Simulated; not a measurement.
Runs of the program on Si2W. Symmetry: I4/mmm, No. 139, tetragonal system. Conventional cell: a = 3.214 Å, b = 3.214 Å, c = 7.830 Å, α = 90.00°, β = 90.00°, γ = 90.00°. W (site symmetry 4/mmm) has 10 Si at 2.62 Å as nearest neighbours. Si (site symmetry 4mm) has 5 Si at 2.59 to 2.63 Å and 5 W at 2.62 Å as nearest neighbours.

```tsv
level	pressure (GPa)	largest force (eV/Å)
PBE	3.3	(b)
r2SCAN	(a)	0.02
LDA	-5.8	0.05
PBEsol	-2.0	0.02
```

Alike in all rows: task band structure; potentials or basis all-electron LAPW, scalar-relativistic; no spin polarisation; cell as given; k mesh 12 × 12 × 12; cutoff (eV) 218; smearing fermi-dirac 0.05 eV; basis error allowed 0.002 eV/atom.

Task: Estimate the missing entries.

Result: (a) -1.3; (b) 0.07.

Time and hardware: 4 timed runs behind this (inputs of 3 atoms) took 37 to 44 s of wall time each, on 2 threads of Arm Neoverse V1. The hosts were shared, and the program was a development build.
